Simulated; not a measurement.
## InTe: from λ and ω_log to T_c — the program, plane waves and PAW

Space group Fm-3m (No. 225), 2 atoms in the cell of the first input below: a = 4.355 Å, b = 4.355 Å, c = 4.355 Å, α = 60.00°, β = 60.00°, γ = 60.00°.

The structure is a measured one, not always of the ambient phase, relaxed without spin–orbit coupling to zero pressure (pressure -0.1 GPa with this functional, without spin–orbit coupling). Functional: PBEsol.

Input:

```yaml
crystal:
  lattice:
    - [0.0, 3.0794393716, 3.0794393716]
    - [3.0794393716, 0.0, 3.0794393716]
    - [3.0794393716, 3.0794393716, 0.0]
  atoms:
    - { symbol: In, position: [0.0, 0.0, 0.0] }
    - { symbol: Te, position: [0.5, 0.5, 0.5] }
basis:
  ecutwfc: 420
  ecutrho_ratio: 4
kpoints:
  mp_grid: { grid: [10, 10, 10] }
hamiltonian:
  xc: pbesol
scf:
  occupations: { method: methfessel_paxton, width: 0.2 }
output: {}
phonons:
  supercell: [2, 2, 2]
  qpath:
    path:
      - [[0.0, 0.0, 0.0], [0.5, 0.0, 0.5], [0.625, 0.25, 0.625]]
      - [[0.375, 0.375, 0.75], [0.0, 0.0, 0.0], [0.5, 0.5, 0.5], [0.5, 0.25, 0.75], [0.5, 0.0, 0.5]]
    npoints: 6
  electrical_resistivity: { mesh: [20, 20, 20], temperatures: [50, 100, 200, 300, 500] }
  superconductivity: { mesh: [20, 20, 20], eliashberg_equations: false }
```

```bash
dft run input.yaml --threads 8 --pin off --max-ram 15360MiB --backend cpu --events-out ev --progress --plain --runs-dir out
```

Time: 40 s on 8 threads of Intel(R) Xeon(R) Platinum 8488C (Sapphire Rapids) (shared host), peak memory 3.3 GiB.

On the finest mesh λ = 0.6420, ω_log = 8.442 meV, N(E_F) = 0.427 states per eV, spin and cell. λ by mesh: 20×20×20 0.642, 10×10×10 0.647, 5×5×5 0.717. ω_log by mesh: 8.44, 8.52, 8.96 meV.

Question: What T_c does McMillan's formula in the Allen–Dynes form give for μ* = 0.10?

Answer: T_c = (ω_log/1.2) exp[−1.04(1+λ)/(λ − μ*(1+0.62λ))] = (97.97 K/1.2) × exp(−1.7077/0.5022) = 2.72 K. By mesh, finest first, the same formula gives 2.72, 2.80, 3.83 K.

```json
{"μ*": "0.08", "McMillan (K)": "3.26", "Allen–Dynes with strong-coupling factors (K)": "3.38"}
{"μ*": "0.10", "McMillan (K)": "2.72", "Allen–Dynes with strong-coupling factors (K)": "2.81"}
{"μ*": "0.12", "McMillan (K)": "2.23", "Allen–Dynes with strong-coupling factors (K)": "2.30"}
{"μ*": "0.13", "McMillan (K)": "2.00", "Allen–Dynes with strong-coupling factors (K)": "2.05"}
{"μ*": "0.14", "McMillan (K)": "1.78", "Allen–Dynes with strong-coupling factors (K)": "1.83"}
{"μ*": "0.16", "McMillan (K)": "1.38", "Allen–Dynes with strong-coupling factors (K)": "1.41"}
{"μ*": "0.20", "McMillan (K)": "0.73", "Allen–Dynes with strong-coupling factors (K)": "0.75"}
```

Caveats: no spin-orbit coupling, which matters for these elements; small supercell, couplings not converged in it; with so small a supercell and a typed μ*, T_c can miss a measured one by a factor of two or more.

Rocksalt InTe comes out as a phonon-mediated superconductor of moderate coupling. The strong-coupling factors raise T_c only slightly in every row, whereas moving μ* from 0.08 to 0.20 lowers the McMillan value from 3.26 to 0.73 K. At λ = 0.6420 the Coulomb term cancels a sizeable part of the attraction, and the remainder sits in an exponent. The same leverage explains the mesh dependence: ω_log and λ both fall as the mesh is refined, but the drop in λ does most of the work.

The metallicity follows from the electron count. With all In sites equivalent, indium is formally divalent, and the odd number of valence electrons per formula unit leaves a band partly filled; the ambient-pressure phase avoids this by splitting indium into monovalent and trivalent sites. The states at the Fermi level are probably In s–Te p antibonding and hence sensitive to bond length, which would favour coupling to bond-stretching modes. The heavy atoms keep the phonon energy scale low. A mode-resolved λ would be needed to test that assignment.
